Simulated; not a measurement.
# TaSe2 (R3m): single point with PBE

Aim: the single point of TaSe2 with PBE.

All numbers are computed with an electronic-structure code; they aren't measurements. Logs are shortened: lines on timing, memory, paths and dates and some standing lists are left out, and cuts for length are marked.

## 1. Starting point

It takes space group R3m (No. 160, trigonal). The conventional cell has a = 3.472 Å, b = 3.472 Å, c = 20.218 Å, α = 90.00°, β = 90.00°, γ = 120.00°. Ta (site symmetry 3m) is surrounded by 6 Se at 2.60 to 2.61 Å. Se (site symmetry 3m) is surrounded by 3 Ta at 2.61 Å. Se (site symmetry 3m) has 3 Ta at 2.60 Å as nearest neighbours.

Measurements of this composition are mostly on another form, of space group No. 194.

## 2. Single point, PBE

input.yaml reads:

```yaml
crystal:
  lattice:
    - [1.7359040624, 1.0022246777, 6.73926787]
    - [-1.7359040624, 1.0022246777, 6.73926787]
    - [0.0, -2.0044493554, 6.73926787]
  atoms:
    - { symbol: Ta, position: [0.99993793, 0.99993793, 0.99993793] }
    - { symbol: Se, position: [0.58417106, 0.58417106, 0.58417106] }
    - { symbol: Se, position: [0.74889101, 0.74889101, 0.74889101] }
hamiltonian:
  xc: pbe
  pseudopotentials: { kind: paw }
kpoints:
  mp_grid: { grid: [9, 9, 9] }
scf:
  occupations: { method: gaussian, width: 0.1 }
output:
  forces: true
  stress: true
  eigenvalues: true
  write_density: true
  write_potential: true
  elf: true
  volumetric_format: npy
```

Potentials or basis: built-in PAW.

On the command line:

```sh
> dft run input.yaml --threads 2 --pin off --max-ram 5632MiB --backend cpu --events-out ev --progress --plain --runs-dir out
```

Output:

```text
Warning: RAYON_NUM_THREADS=2 ignored (pool sized by the plan → 2); use --threads N
basis.fft_grid_basis auto: the FFT boxes are laid along the combinations [[1, -1, 0], [0, 1, 0], [0, -1, 1]] of the cell's own vectors, 3.472, 7.031 and 3.472 Å long. The dense box has 24×48×24 points. Along the cell's own vectors, as sized, it would have 48×48×48, 4.00 times as many. Of the 6 symmetry operations that the crystal satisfies within crystal.symmetry.tolerance (time reversal apart; of a slab, those that keep its plane) the dense box along the cell's own vectors carries 6, and the one as laid loses 4 of those. basis.fft_grid_basis: typed keeps the cell's own vectors: state it where this run's energies or levels are differenced outside the engine with another run's, or held beside a run that keeps those vectors. Those combinations have planes normal to reciprocal vector 3, as the cell's own vectors have. Each planar average written beside output.write_density, output.write_potential has a row for each plane of the box: 24. The volumetric files lie along those combinations, not along the cell's own vectors: a cube or XSF file states them, and fields.json those of NumPy files.
Engine: dft, x86_64-unknown-linux-gnu
Pseudopotentials: kind: paw
Pseudopotential: Ta, paw, valence charge 13, recommended cutoff 420 eV (normal), Ta.paw
Pseudopotential: Se, paw, valence charge 16, recommended cutoff 420 eV (normal), Se.paw
Functional definition: PBE
  parameter kappa = 0.804
  parameter beta = 0.06672455060314922
  exchange = pbe_x(kappa = kappa, mu = beta*pi^2/3)
  correlation = pbe_c(beta = beta)
Crystal: 3 atoms, lattice volume = 70.348 Å³
Basis set: ecut = 420 eV, 1373 PW (Γ), FFT grids on a1−a2, a2, −a2+a3, exchange–correlation on 48×96×48 points (8 copies of the dense FFT grid, shifted against one another)
Bands: 27, of which v1, the nominal top of the filled ones, is band 23 counted from 1 (22 counted from 0)
Symmetry: 6 space group operations
Space group: R3m (ITA 160), of the structure as read, at distance tolerance 4.1e-5 Å
k-points: 85 of 729 (time reversal used)
Non-local potential: Ta, projectors of the file, l = 0: 3, l = 1: 2, l = 2: 2, l = 3: 1
Non-local potential: Se, projectors of the file, l = 0: 2, l = 1: 2, l = 2: 3, l = 3: 1
PAW form: soft (Blöchl's): semilocal exchange-correlation on the pseudo side does not see the compensation charge
PAW one-centre angular grid: Ta, 590 points (default); XC on 64 Gauss nodes
PAW one-centre angular grid: Se, 590 points (default); XC on 64 Gauss nodes
Initial density: superposition of atomic densities (neutral atoms: chi_scale 0, normalization atom), corrected by the library's trained network
Initial wavefunctions: pseudopotential atomic-orbital guess
Functional: x = pbe(κ = 0.804, μ = 0.2195149727645171), c = pbe(β = 0.06672455060314922)
SCF iter   1: F=—  HF=-20872.866045 eV  |F-HF|=—  |Δ(HF+E_count)|=         —  Δρ=3.76e-3  dr2=1.29e-2  ethr=1.77e-3  ⟨swp⟩=5.7  Hψ=9356  notcnv=0
preconditioner: auto → LDOS  [metal: Δε(μ)=0.013 eV  Ē_g=8.270 eV  σ=0.100 eV  W_gap=0.07  n_scr=22 (ndim 8)  ℏωp=18.3 eV  f_vac=0.103  D(μ)=2.82/eV (n_scr^D=28)  β→1.0]
SCF iter   2: F=—  HF=-20872.871125 eV  |F-HF|=—  |Δ(HF+E_count)|=   5.08e-3  Δρ=1.14e-3  dr2=6.90e-4  ethr=2.88e-5  ⟨swp⟩=2.0  Hψ=3595  notcnv=0  defer=1
SCF iter   3: F=—  HF=-20872.871232 eV  |F-HF|=—  |Δ(HF+E_count)|=   1.07e-4  Δρ=4.92e-4  dr2=5.19e-4  ethr=1.53e-6  ⟨swp⟩=2.0  Hψ=4121  notcnv=0  defer=1
SCF iter   4: F=—  HF=-20872.871162 eV  |F-HF|=—  |Δ(HF+E_count)|=   7.01e-5  Δρ=1.33e-4  dr2=1.25e-5  ethr=1.15e-6  ⟨swp⟩=2.3  Hψ=3313  notcnv=0  defer=1
SCF iter   5: F=—  HF=-20872.871158 eV  |F-HF|=—  |Δ(HF+E_count)|=   3.74e-6  Δρ=3.84e-5  dr2=1.63e-6  ethr=2.79e-8  ⟨swp⟩=2.0  Hψ=4114  notcnv=0  defer=1
SCF iter   6: F=-20872.871158 eV  HF=-20872.871158 eV  |F-HF|=1.09e-8  |Δ(HF+E_count)|=   2.89e-7  Δρ=8.57e-6  dr2=4.91e-8  ethr=2.22e-10  ⟨swp⟩=7.9  Hψ=17186  notcnv=0
SCF 1 converged in 6 iterations: F = -20872.871158 eV  dr2 = 4.91e-8
SCF converged after 6 iterations
Free energy (F): -20872.871158 eV
Harris-Foulkes:  -20872.871158 eV  (|F-HF|=1.09e-8)
Internal energy: -20872.857134 eV  (E = F + TS)
E sigma→0 (E₀):  -20872.864146 eV
Entropy (-TS):   -0.014024 eV (-4.675 meV/atom)
Fermi energy:    10.097032 eV
--- Per-component energies (eV) ---
  E_band       = -918.110703
  E_kinetic    = 603.110483
  E_local      = -6044.539979  (includes V_loc(G=0)·N_el)
  E_nonlocal   = -1177.434461
  E_hartree    = 2888.295917
  E_xc         = -427.337024
  E_vxc        = -401.009182  (∫ρ·V_xc dr)
  E_paw        = -12218.986774  (= ΣΔE_a)
  E_vpaw       = 325.166995  (= ΣTr[D̂ρ^β])
  E_aug_tail   = -0.001000  (compensation charges beyond the density's cutoff)
  E_ewald      = -4495.964298
  E_smearing   = -0.014024  (= −TS)
  E_closure    = 0.000000  (closes the sum)
  Σ components = -20872.871158   (vs F -20872.871158, Δ=0.00e0)
--- Forces (eV/Å), atoms counted from 1 ---
  atom   1  Ta     0.00000000     0.00000000    -0.01029714
  atom   2  Se    -0.00000000     0.00000000    -0.11275995
  atom   3  Se     0.00000000     0.00000000     0.12300342
  max |Σ_I F_I| component: 5.37e-5 eV/Å
--- Stress (GPa, compression-positive) ---
        0.442381       0.000000       0.000000
        0.000000       0.442381       0.000000
        0.000000       0.000000       1.442308
  P = ⅓ Tr σ = 0.7757 GPa (7.757 kbar)
--- Band table (eV; the first three rows and the last of 85) ---
  k-point 0: bands = ["-57.9999", "-37.0597", "-37.0597", "-37.0557", "-37.0557", "-37.0379", "-37.0379", "-37.0343", "-37.0343", "-37.0281", "-37.0241", "-24.4911", "-24.4274", "-24.4274", "-3.9939", "-2.6021", "4.2874", "8.1263", "8.1263", "9.1569", "9.1569", "9.6075", "10.5228", "13.2274", "13.2274", "13.4483", "13.4483"]
  k-point 1: bands = ["-57.9990", "-37.0597", "-37.0595", "-37.0557", "-37.0555", "-37.0379", "-37.0379", "-37.0344", "-37.0343", "-37.0280", "-37.0240", "-24.4863", "-24.4503", "-24.4327", "-3.8426", "-2.5465", "4.4977", "7.5829", "8.2619", "8.5407", "8.8845", "9.6915", "10.5016", "12.8718", "13.1723", "13.3005", "13.5450"]
  k-point 2: bands = ["-57.9968", "-37.0597", "-37.0588", "-37.0557", "-37.0548", "-37.0381", "-37.0380", "-37.0346", "-37.0344", "-37.0277", "-37.0236", "-24.5078", "-24.4742", "-24.4459", "-3.4307", "-2.3963", "5.0428", "6.4946", "7.5328", "8.3325", "8.6040", "9.3704", "10.1505", "12.5171", "13.0702", "13.5451", "14.1350"]
  k-point 84: bands = ["-57.9990", "-37.0597", "-37.0595", "-37.0557", "-37.0555", "-37.0379", "-37.0379", "-37.0343", "-37.0343", "-37.0279", "-37.0240", "-24.4863", "-24.4503", "-24.4327", "-3.7046", "-2.7695", "5.2543", "7.5531", "7.5675", "8.2391", "8.9209", "9.0568", "10.9471", "13.0528", "13.1945", "13.3046", "13.6258"]
```

It took 20 s on 2 threads of Intel Xeon at 2.50GHz (Skylake/Cascade Lake), shared host; peak memory 0.49 GiB.

What came out:

| Item | Value |
| --- | --- |
| Free energy | -20872.8712 eV |
| Pressure | 0.8 GPa |
| Largest force | 0.123 eV/Å |
| Band gap on the k mesh | none (metal or under the smearing width) |

Forces on the atoms (eV/Å):
```
Ta   0.000  0.000 -0.010
Se   0.000  0.000 -0.113
Se   0.000  0.000  0.123
```

Stress tensor (GPa, compression positive):
```
0.44 0.00 0.00
0.00 0.44 0.00
0.00 0.00 1.44
```
